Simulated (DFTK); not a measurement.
Set up this calculation in DFTK 0.8.2, as the native input.

| Item | Value |
| --- | --- |
| Task | single point |
| Functional | PBE |
| Potentials or basis | dojo.nc.sr.pbe.v0_4_1.standard.upf (PBE) |
| Cutoff | 980 eV |
| k mesh | 8 × 8 × 8 |
| Occupations | fermi-dirac, width 0.05 eV |
| Spin | no spin polarisation |
| Valence electrons | S 6, Sn 14 |
| SCF tolerance on the density | 1e-06 |

Crystal: SnS.

```xyz
2
Lattice="0.0000 2.9000 2.9000 2.9000 0.0000 2.9000 2.9000 2.9000 0.0000" Properties=species:S:1:pos:R:3 pbc="T T T"
Sn    2.9000    2.9000    2.9000
S     0.0000    0.0000    0.0000
```

Measurements of this composition are mostly on another form, of space group No. 62.

The input as run:

run.jl

```julia
using DFTK
using PseudoPotentialData
using Unitful, UnitfulAtomic
using LinearAlgebra, Printf
include("save.jl")
disable_threading()

# lattice vectors are the columns
lattice = austrip(1u"Å") * [           0.0            2.9            2.9;
                      2.9            0.0            2.9;
                      2.9            2.9            0.0]
symbols   = [:Sn, :S]
positions = [[0.5, 0.5, 0.5],
             [0.0, 0.0, 0.0]]
pseudopotentials = PseudoFamily("dojo.nc.sr.pbe.v0_4_1.standard.upf")
elements = Dict(s => ElementPsp(s, pseudopotentials) for s in unique(symbols))
atoms    = [elements[s] for s in symbols]

build_model(lattice, positions; symmetries=true) =
    model_DFT(lattice, atoms, positions;
              functionals=PBE(),
              temperature=austrip(0.05u"eV"),
              smearing=Smearing.FermiDirac(),
              symmetries)
Ecut  = 36.0  # hartree
kgrid = [8, 8, 8]
tol   = 1e-6
to_GPa = ustrip(uconvert(u"GPa", 1u"hartree/bohr^3"))

model = build_model(lattice, positions)
basis = PlaneWaveBasis(model; Ecut, kgrid)
display(basis)
scfres = self_consistent_field(basis;
                               tol,
                               nbandsalg=AdaptiveBands(model; n_bands_converge=15))
display(scfres.energies)
@printf "Fermi level: %.6f eV\n" ustrip(auconvert(u"eV", something(scfres.εF, NaN)))
forces = compute_forces_cart(scfres)
println("Forces (eV/Å)")
for (s, f) in zip(symbols, forces)
    @printf "%-3s %12.6f %12.6f %12.6f\n" s ustrip.(auconvert.(u"eV/Å", f))...
end
stress = compute_stresses_cart(scfres)
println("Stress (GPa)")
display(round.(stress * to_GPa; digits=4))
println("Levels at the first k-point (eV): ", round.(ustrip.(auconvert.(u"eV", scfres.eigenvalues[1][1:scfres.n_bands_converge])); digits=4))
save_scf!(scfres; forces, stress)
```

Potentials or basis: dojo.nc.sr.pbe.v0_4_1.standard.upf (PBE).

The run is started by

```bash
$ julia --threads=1 run.jl  # save.jl only writes the numbers to a file and isn't shown; printed stress counts tension as positive; times include loading and compiling
```

It gave:

```json
{
  "Pressure": "1.3 GPa",
  "Band gap on the k mesh": "0.62 eV, direct"
}
```

Caveat: spin-orbit coupling is left out, which moves the levels of the heavy elements.

It took 79 s on 1 thread of AMD EPYC 9R45 96-Core Processor (Zen 5) (shared host), peak memory 1.7 GiB.
